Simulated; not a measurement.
# Sb$_{2}$Au: course of a relaxation

Method: DFT r2SCAN, scalar-relativistic, plane waves, PAW. Settings: 500 eV cutoff, 10×10×10 k-mesh, Gaussian smearing of 0.10 eV, no spin polarisation.

What was changed: relaxed at 8 GPa.

A cell with an odd number of electrons and no spin polarisation is a metal by construction and may be lower with spin. Spin–orbit coupling is left out, which can shift energies with elements as heavy as these.

Other phases may be more stable at this pressure.

Command:

```bash
dft run input.yaml --threads 1 --pin off --max-ram 2560MiB --backend cpu --events-out ev --progress --plain --runs-dir out
```

Input:

```yaml
crystal:
  lattice:
    - [0.0, 3.3202487585, 3.3202487585]
    - [3.3202487585, 0.0, 3.3202487585]
    - [3.3202487585, 3.3202487585, 0.0]
  atoms:
    - { symbol: Sb, position: [0.25, 0.25, 0.25] }
    - { symbol: Sb, position: [0.75, 0.75, 0.75] }
    - { symbol: Au, position: [0.0, 0.0, 0.0] }
basis:
  ecutwfc: 500
kpoints:
  mp_grid: { grid: [10, 10, 10] }
hamiltonian:
  xc: r2scan
scf:
  occupations: { method: gaussian, width: 0.1 }
output:
  forces: true
  stress: true
  eigenvalues: true
relax:
  adjacent_minimum: "off"
  f_tol: 0.008
  max_steps: 50
  cell: { stress_tol: 0.08, p_target: 8.0 }
```

F is the free energy. Steps run on the plane waves of an earlier cell, but the last one, and at times one on the way, on a freshly chosen basis, so a repeated geometry can differ a little in energy. The relaxation lowers the enthalpy F + PV at the target pressure, so F itself can rise.

Steps:

```
step F − F(1) (eV) largest force component (eV/Å) V (Å³/atom) P (GPa)
   1         0.0000                           0.000       24.402     8.51
   2        -0.0451                           0.000       24.713     7.05
   3        -0.0166                           0.000       24.509     7.99
   4        -0.0166                           0.000       24.509     7.99
```

Relaxed structure:

```cif
data_structure
_symmetry_space_group_name_H-M 'P 1'
_symmetry_Int_Tables_number 1
_cell_length_a 4.7024
_cell_length_b 4.7024
_cell_length_c 4.7024
_cell_angle_alpha 60.000
_cell_angle_beta 60.000
_cell_angle_gamma 60.000
_cell_volume 73.53
loop_
_atom_site_label
_atom_site_type_symbol
_atom_site_fract_x
_atom_site_fract_y
_atom_site_fract_z
_atom_site_occupancy
Sb1 Sb 0.25000 0.25000 0.25000 1
Sb2 Sb 0.75000 0.75000 0.75000 1
Au1 Au 0.00000 0.00000 0.00000 1
```

It takes space group Fm-3m (No. 225, cubic). Conventional cell: a = 6.650 Å, b = 6.650 Å, c = 6.650 Å, α = 90.00°, β = 90.00°, γ = 90.00°. Around Sb (site symmetry -43m) lie 4 Au at 2.88 Å. Around Au (site symmetry m-3m) lie 8 Sb at 2.88 Å.

The run converged. The run took 15 s on 1 thread of AMD EPYC 9R45 96-Core Processor (Zen 5), with other jobs on the host, peak memory 0.71 GiB.